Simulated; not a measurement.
Space group C2/m (No. 12). a = 4.809 Å, b = 2.777 Å, c = 4.879 Å, α = 90.00°, β = 109.03°, γ = 90.00°
| atom | site | symmetry | x | y | z |
| --- | --- | --- | --- | --- | --- |
| Ni | 2a | 2/m | 0.0000 | 0.0000 | 0.0000 |
| O | 4i | m | 0.7340 | 0.0000 | 0.2036 |

Equation of state of this NiO2 structure (not necessarily the ground state), with shape and atoms relaxed at each volume where symmetry leaves them free. Level of theory: DFT r2SCAN, scalar-relativistic, plane waves, PAW.

Settings: cutoff 500 eV, Γ-centred mesh 12×12×6 on the computed 3-atom cell, Gaussian smearing of 0.02 eV; no spin polarisation.

| V (Å³/atom) | E − E(largest V) (meV/atom) | P (GPa) | gap on mesh (eV) |
| --- | --- | --- | --- |
| 9.649 | 1.97 | 2.36 | 1.39 |
| 9.957 | -0.92 | 0.87 | 1.44 |
| 10.264 | -1.66 | 0.01 | 1.48 |
| 10.572 | -1.15 | -0.47 | 1.53 |
| 10.880 | 0.00 | -0.68 | 1.57 |

Problem. Fit a third-order Birch–Murnaghan equation to E(V).

Solution. V0 = 10.26 Å³/atom, B0 = 22 GPa, B0' = 18.7. B0' is unusual or poorly fixed by this range.

The cell holds layers, and where no dispersion correction was added their binding is poorly described.

Wall times with 3 atoms in the input, where recorded: r2SCAN cell relaxation, 37 s; r2SCAN fixed-volume relaxation (4 runs), 42 to 50 s each. They ran on one thread (processor not recorded). This isn't a like-for-like benchmark. The program was a development build.
